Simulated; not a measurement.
# Mg2Sn: structures and pressure

These are results of DFT PBE, scalar-relativistic, plane waves, PAW, not measurements. All cells share a 420 eV cutoff and Γ-centred k meshes spaced at most 0.3 Å⁻¹ (0.19 for metals, 2π included).

Temperature and zero-point effects are left out. Larger cells and other orderings weren't all tried, so the list isn't exhaustive. For metals, differences of a few meV/atom aren't resolved.  Against the elements the lowest lies at -0.19 eV/atom.

5 of the 7 relaxed structures, chosen for unlike contacts. Contacts of a pair count up to 1.25 times its shortest distance.

```
cell      type or group                           contacts  shortest Mg–Sn (Å)  V (Å³/atom)  gap on mesh (eV)  ΔE (meV/atom)
   A               Fddd         Mg: 9 Mg + 5 Sn; Sn: 10 Mg                3.14        23.54              0.00             84
   B             rutile          Mg: 9 Mg + 3 Sn; Sn: 6 Mg                2.80        30.70              0.00            218
   C  cubic Laves (C15)  Mg: 6 Mg + 6 Sn; Sn: 12 Mg + 4 Sn                3.46        24.18              0.00            208
   D              Ni2In       Mg: 7 Mg + 5.5 Sn; Sn: 11 Mg                2.93        23.28              0.00             75
   E           fluorite          Mg: 6 Mg + 4 Sn; Sn: 8 Mg                2.95        26.39              0.00              0
```

Task: With H = E + PV at fixed volumes, which structure takes over first under pressure?

Result: Enthalpies over E in meV/atom, with 1 GPa Å³ = 6.24 meV:

```
P (GPa)    D    A    C    B
      0   75   84  208  218
      2   36   49  181  272
      7  -61  -41  112  406
```

D (Ni2In) crosses zero first, at 75 / (6.24 × 3.12) = 3.9 GPa. This holds only while the pressure stays small beside the bulk moduli; compression, and phases that weren't computed, would shift it.

Time and hardware: 14 of the runs behind this (inputs of 2 to 6 atoms) took 5.3 s to 4.5 min of wall time each (median 25 s), on 1 to 4 threads of various AMD EPYC, Arm Neoverse and Intel Xeon processors (where recorded). Launch command of the longest: `dft run input.yaml --threads 1 --pin off --max-ram 2560MiB --backend cpu --events-out ev --progress --plain --runs-dir out`. Some hosts were shared with other jobs. The program was a development build.
